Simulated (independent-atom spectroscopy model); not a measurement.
**SbSeI: neutron scattering length density**

Material: SbSeI, density 5.822 g/cm³ (from a cell in the Crystallography Open Database). Calculated from tabulated bound coherent scattering lengths (real part) and cross sections, with absorption scaled as 1/v; nuclear scattering only.

Input settings:

```yaml
task: "neutron"
elements: ["Sb", "Se", "I"]
counts: [1, 1, 1]
density: 5.822   # g/cm^3
wavelength: 2.36   # A
hydrogen: "none present"
```

Wavelength 2.36 Å.

* Scattering length density: 2.01 × 10⁻⁶ Å⁻²
* Critical q: 0.0101 Å⁻¹
* Absorption coefficient: 0.320 cm⁻¹
* Incoherent coefficient: 0.00674 cm⁻¹
* N × coherent cross section (no crystal structure): 0.165 cm⁻¹
* 1/e length, absorption and incoherent: 30.6 mm
* X-ray scattering length density at Cu Kα (rₑNΣf₁, Henke): 41.3 × 10⁻⁶ Å⁻²
